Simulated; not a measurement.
SiNi3: the effect of functional

Crystal: SiNi3.

```
Ni Si
1.0
     3.61147    0.00000    0.00000
     0.00000    3.61147    0.00000
     0.00000    0.00000    3.61147
Ni Si
3 1
Cartesian
  1.8057 1.8057 0.0000
  1.8057 0.0000 1.8057
  0.0000 1.8057 1.8057
  0.0000 0.0000 0.0000
```

The cell isn't the ideal one: volume scaled by 1.06.

Alike in all runs:

* Program: an electronic-structure code
* Task: single point
* Potentials or basis: all-electron LAPW, scalar-relativistic
* Cutoff: 270 eV (chosen from the basis error)
* Basis error allowed: 0.002 eV/atom
* k mesh: 8 × 8 × 8
* Occupations: fermi-dirac, width 0.05 eV
* Spin: collinear spin, ferromagnetic start
* Starting moments: [1.0, 1.0, 1.0, 0.0] μB

| functional | pressure (GPa) | moment (μB) |
| --- | --- | --- |
| LDA | -28.0 | 0.00 |
| PBEsol | -22.6 | 0.00 |
| r2SCAN | ? | ? |

Question: What does the run with functional r2SCAN give?

Answer: Pressure -22.2 GPa; moment 0.20 μB.

Caveats: the starting moments weren't kept.

Wall-clock times with 4 atoms in the input: LDA single point, 16 s; PBEsol single point, 18 s; r2SCAN single point, 40 s. They ran on 4 threads of Arm Neoverse V1. Each time covers all that its run computed. The hosts were shared, so the times are rough. The program was a development build.
